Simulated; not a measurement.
**CaZn2As2 under changes of volume**

One of the cells (21.032 Å³/atom); the others are scaled copies at fixed shape and fractional positions:

```
As Zn Ca
1.0
     4.16200    0.00000    0.00000
    -2.08100    3.60440    0.00000
     0.00000    0.00000    7.01000
As Zn Ca
2 2 1
Cartesian
  2.0810 1.2015 5.1993
  0.0000 2.4029 1.8107
  2.0810 1.2015 2.5916
  0.0000 2.4029 4.4184
  0.0000 0.0000 0.0000
```

```yaml
Program: an electronic-structure code
Functional: PBE
Potentials_or_basis: built-in PAW
Cutoff: "420 eV (not typed: the program's choice for these potentials)"
k_mesh: 7 × 7 × 4
Occupations: fermi-dirac, width 0.05 eV
Spin: no spin polarisation
```

```csv
volume (Å³/atom),energy over the lowest point (meV/atom),pressure (GPa),gap on the mesh (eV),largest force (eV/Å)
19.770,26.15,5.6,0.59,0.291
20.191,?,?,?,?
20.611,5.40,2.4,0.49,0.139
21.032,0.98,1.0,0.44,0.073
21.453,0.00,-0.2,0.39,0.021
21.873,2.10,-1.3,0.34,0.042
22.294,6.99,-2.3,0.30,0.092
```

Task: What does the run at 20.191 Å³/atom give?

Result: Energy over the lowest point 13.65 meV/atom; pressure 3.9 GPa; gap on the mesh 0.54 eV; largest force 0.211 eV/Å.

Worked out: A Birch-Murnaghan fit of order 3 (a polynomial in V^(-2/3)) to the other rows has its minimum at 21.37 Å³/atom with B0 = V·E''(V) = 61 GPa and B' = 4.4 at fixed shape and positions, which overstates the stiffness. It gives 13.63 meV/atom at 20.191 Å³/atom, against the run's 13.65, and -dE/dV = 3.9 GPa, against 3.9. A straight line through the other rows of the gap, of slope -2.44 eV per unit of ln V (its deformation potential), gives 0.54 eV, against the run's 0.54.

Energies are extrapolated to zero smearing.

Caveats: odd divisions of the mesh miss points on the zone boundary, where band edges often lie, so the gap on the mesh can be too wide.

A mesh can miss the band edges. Spin-orbit coupling on As is left out.

Cost: 7 timed runs behind this (PBE single point; inputs of 5 atoms) needed 2.4 to 4.1 s of wall time each (median 2.7 s), on 2 threads of AMD EPYC 7B13 (Zen 3). Launch command: `dft run input.yaml --threads 2 --pin off --max-ram 5120MiB --backend cpu --events-out ev --progress --plain --runs-dir out`. The hosts were shared, and the program was a development build.
